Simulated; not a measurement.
One structure, 3 elements: TiPt, ZrPt, HfPt

Plane-wave DFT with scalar-relativistic PAW potentials, cutoff 500 eV, Γ-centred meshes chosen by cell and gap, Gaussian smearing with energies taken to zero width. Every cell was relaxed (cell and atoms) in a run of its own, within the symmetry of its start. Functional: r2SCAN.

All members share space group Pm-3m and the same sites; only the element on one set of sites changes (Ti, Zr, Hf). Members needn't be the stable form of their composition. Energies over the elements, where given, are against the elements' standard states in the same functional (H₂, N₂, O₂ and halogens uncorrected, Hg as a solid). The first member:

Space group Pm-3m (No. 221). a = 3.161 Å, b = 3.161 Å, c = 3.161 Å, α = 90.00°, β = 90.00°, γ = 90.00°
| atom | site | symmetry | x | y | z |
| --- | --- | --- | --- | --- | --- |
| Ti | 1b | m-3m | 0.5000 | 0.5000 | 0.5000 |
| Pt | 1a | m-3m | 0.0000 | 0.0000 | 0.0000 |

```tsv
compound	V (Å³/atom)	a (Å)	energy over elements (eV/atom)
TiPt	15.79	3.161	-0.839
HfPt	18.21	3.315	-1.007
```

Predict the member with Zr.

V (Å³/atom) 18.66, a (Å) 3.342, energy over elements (eV/atom) -0.978. Interpolating linearly in period between Ti and Hf would give 17.00 Å³/atom (8.9 % too small), with -0.923 eV/atom over the elements. Over the whole series the volume has no steady trend down the group (least for Ti); all are metallic on the mesh; binding against the elements strengthens. Hf is no larger than Zr here (18.21 against 18.66 Å³/atom), as one expects from the lanthanide contraction and relativistic shrinking of 6s.

Spin-orbit coupling is left out, which matters for the bands of heavy elements.

Run times: 7 timed runs behind this took 7.5 to 43 s of wall time each (median 30 s), on 1 to 4 threads (processor not recorded). The program was a development build.
